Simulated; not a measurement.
# Relaxation: EuIn₂Au

The input file (plane waves):

```yaml
crystal:
  lattice:
    - [2.37545407, 5.61005014, 0.0]
    - [2.37545407, -5.61005014, 0.0]
    - [0.0, 0.0, -7.64753103]
  atoms:
    - { symbol: In, position: [0.36364, 0.63636, 0.94763] }
    - { symbol: In, position: [0.63636, 0.36364, 0.44763] }
    - { symbol: In, position: [0.63636, 0.36364, 0.05237] }
    - { symbol: In, position: [0.36364, 0.63636, 0.55237] }
    - { symbol: Au, position: [0.78946, 0.21054, 0.75] }
    - { symbol: Au, position: [0.21054, 0.78946, 0.25] }
    - { symbol: Eu, position: [0.07593, 0.92407, 0.75] }
    - { symbol: Eu, position: [0.92407, 0.07593, 0.25] }
kpoints:
  mp_grid: { grid: [5, 5, 3], shift: [0, 0, 0] }
magnetization:
  spin_polarized: true
scf:
  occupations: { method: fermi_dirac }
  lower_state_search: "off"
hamiltonian:
  pseudopotentials: { kind: paw }
  xc: pbe
basis:
  ecutwfc: 420
  fft_grid_basis: typed
relax:
  max_steps: 60
  cell: { p_target: 0.0 }
  f_tol: 0.03
output:
  forces: true
  stress: true
  eigenvalues: true
  bader: true
  populations: true
  elf: true
  write_potential: true
  volumetric_format: npy
  dos:
    e_range: [-12, 8]
    de: 0.05
    projected: { site_lists: { Au: [Au], Eu: [Eu], In: [In] } }
checkpoint:
  read: saved_state
```

Launch command:

```bash
dft run input.yaml --threads 2 --pin off --max-ram 4096MiB --backend cpu --events-out ev --progress --plain --runs-dir out
```

Origin of the cell: a database entry, scaled a little.

The smearing width isn't typed, so it takes its default of 0.1 eV.

The saved state is a converged single point of the same cell, with its larger moments on Eu7 up, Eu8 up.

Steps («new basis» is an SCF on plane waves selected anew at the same cell):

```
step  ΔF (meV/atom)  max force component (eV/Å)  P (GPa)  volume (Å³)  SCF iterations   step was
   1            0.0                       0.122    -0.53       203.83              10   accepted
   2           -1.6                       0.082     0.12       200.62              10   accepted
   3           -2.0                       0.007     0.00       201.30               8   accepted
   4           -1.8                       0.007     0.00       201.30               8  new basis
```

The starting structure.

Space group Cmcm (No. 63); the run's cell has a = 6.092 Å, b = 6.092 Å, c = 7.648 Å, α = 90.00°, β = 90.00°, γ = 134.10°. Shortest distances: Au–In 2.88 Å, In–In 3.02 Å, Au–Eu 3.21 Å, Eu–In 3.38 Å.

The relaxed structure.

Space group Cmcm (No. 63); the run's cell has a = 6.078 Å, b = 6.078 Å, c = 7.625 Å, α = 90.00°, β = 90.00°, γ = 134.38°. Shortest distances: Au–In 2.88 Å, In–In 3.04 Å, Au–Eu 3.21 Å, Eu–In 3.35 Å.

```xyz
8
Lattice="2.3562 5.6024 0.0000 2.3562 -5.6024 0.0000 0.0000 0.0000 -7.6247" Properties=species:S:1:pos:R:3 pbc="T T T"
In    2.3562   -1.5028   -7.2371
In    2.3562    1.5028   -3.4247
In    2.3562    1.5028   -0.3876
In    2.3562   -1.5028   -4.2000
Au    2.3562    3.2524   -5.7185
Au    2.3562   -3.2524   -1.9062
Eu    2.3562   -4.7379   -5.7185
Eu    2.3562    4.7379   -1.9062
```

```yaml
Free_energy_lowered_by: 1.8 meV/atom
Volume_change: -1.24 %
Final_pressure: 0.00 GPa
Relaxation_steps_listed: 4
Formation_energy_elements_under_the_same_functional_gases_as_molecules_uncorrected: -0.557 eV/atom
Site_moments_at_the_end_small_spheres_which_read_low: Eu7 +6.8, Eu8 +6.8 μB
Total_moment: 14.00 μB
```

Caveats: f shells without a U or exact exchange are poorly placed; no spin-orbit coupling, though heavy elements are present; the relaxation held the start's symmetry, so the end may be a saddle point.

Time: 2.2 min on 2 threads of Arm Neoverse V1 (shared host), peak memory 0.84 GiB, from a saved density.
